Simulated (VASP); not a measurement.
The system is CsH.

```xyz
2
Lattice="0.0000 3.2165 3.2165 3.2165 0.0000 3.2165 3.2165 3.2165 0.0000" Properties=species:S:1:pos:R:3 pbc="T T T"
Cs    0.0000    0.0000    0.0000
H     3.2165    3.2165    3.2165
```

* Program: VASP 6.6.1
* Task: relaxation of cell and atoms
* Functional: PBE
* Dispersion: D3(BJ)
* Potentials or basis: VASP PAW PBE potentials, release 64 (Cs_sv, H)
* Cutoff: 600 eV
* k mesh: 8 × 8 × 8
* Occupations: gaussian, width 0.02 eV
* Spin: no spin polarisation

At the start: pressure -0.4 GPa; volume 33.28 Å³/atom.

Question: How do energy, volume and symmetry change on relaxing?

Answer: Over 4 steps the energy falls by 2.3 meV/atom and the volume is 31.70 Å³/atom (-4.7 %); space group Fm-3m (No. 225, to 0.05 Å).

Step by step:
```
step  energy change (eV)  largest force (eV/Å)  pressure (GPa)  volume (Å³)
   1              0.0000                0.0000           -0.45        66.56
   2             -0.0022                0.0000           -0.33        65.67
   3             -0.0046                0.0000            0.03        63.21
   4             -0.0046                0.0000            0.00        63.40
```

Final structure:
```cif
data_structure
_symmetry_space_group_name_H-M 'P 1'
_symmetry_Int_Tables_number 1
_cell_length_a 4.4757
_cell_length_b 4.4757
_cell_length_c 4.4757
_cell_angle_alpha 60.000
_cell_angle_beta 60.000
_cell_angle_gamma 60.000
_cell_volume 63.40
loop_
_atom_site_label
_atom_site_type_symbol
_atom_site_fract_x
_atom_site_fract_y
_atom_site_fract_z
_atom_site_occupancy
Cs1 Cs 0.00000 0.00000 0.00000 1
H1 H 0.50000 0.50000 0.50000 1
```

The PBE+D3(BJ) cell relaxation behind this (2 atoms in its input) took 29 s of wall time on one MPI rank of Intel Xeon 6975P-C (Granite Rapids). Launch command: `mpirun -np 1 vasp_std > vasp.out`. The host was shared, so the time is rough.
